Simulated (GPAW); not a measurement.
Crystal: PbO (Litharge).

```
CELL_PARAMETERS angstrom
3.99000 0.00000 0.00000
0.00000 3.99000 0.00000
0.00000 0.00000 5.01000
ATOMIC_POSITIONS crystal
Pb 0.50000 0.00000 0.76000
Pb 0.00000 0.50000 0.24000
O 0.50000 0.50000 0.00000
O 0.00000 0.00000 0.00000
```

Base run:

* Program: GPAW 26.7.0
* Functional: GLLB-SC
* Potentials or basis: the program's PAW data sets (release 1.2.1) made for this functional
* Cutoff: 800 eV
* Basis: pw
* k mesh: 4 × 4 × 4
* Occupations: fermi-dirac, width 0.05 eV
* Spin: no spin polarisation

Its results: band gap on the k mesh with the derivative discontinuity 2.44 eV.

The run is repeated on the same cell with these changes: functional from GLLB-SC to LDA; cutoff from 800 eV to 600 eV; k mesh from 4 × 4 × 4 to 6 × 6 × 5. What comes out?

Band gap on the k mesh 1.10 eV, indirect (least direct gap 2.07 eV).

Several settings changed at once, so the effect can't be laid on one alone.

Caveats: spin-orbit coupling is left out, which as a rule narrows the gap of such compounds by several tenths of an eV; the GLLB-SC gap is the Kohn-Sham gap of the path plus the derivative discontinuity (some runs); a model potential gives levels but no total energy (some runs); an odd mesh through Γ misses points on the zone boundary, where band edges often lie (some runs).

Not every run made on this cell is shown here.

Wall-clock times with 4 atoms in the input: LDA single point, 27 s; GLLB-SC band structure, 2.6 min. They ran on one thread of Intel Xeon 6975P-C (Granite Rapids). This isn't a like-for-like benchmark. The hosts were shared with other jobs, which can slow a run.
